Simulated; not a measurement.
The system is ZnS.

```
CELL_PARAMETERS angstrom
0.00000 2.70200 2.70200
2.70200 0.00000 2.70200
2.70200 2.70200 0.00000
ATOMIC_POSITIONS crystal
Zn 0.75000 0.75000 0.75000
S 0.00000 0.00000 0.00000
```

Base run:

- Program: an electronic-structure code
- Functional: LDA
- Potentials or basis: all-electron LAPW, scalar-relativistic
- Cutoff: 281 eV (chosen from the basis error)
- Basis error allowed: 0.001 eV/atom
- k mesh: 9 × 9 × 9
- Occupations: fermi-dirac, width 0.05 eV
- Spin: no spin polarisation

Its results: band gap on the k mesh 1.86 eV, direct; pressure -4.5 GPa.

Question: The run is repeated on the same cell with these changes: functional from LDA to r2SCAN. What comes out?

Answer: Band gap on the k mesh 2.67 eV, direct; pressure -0.6 GPa.

r2SCAN gives the wider gap, since meta-GGAs in the generalised Kohn-Sham scheme recover part of the derivative discontinuity.

Wall-clock times with 2 atoms in the input: LDA band structure, 15 s; r2SCAN band structure, 16 s. They ran on one thread of AMD EPYC 7R43 (Zen 3). This isn't a like-for-like benchmark. The hosts were shared, and the program was a development build.
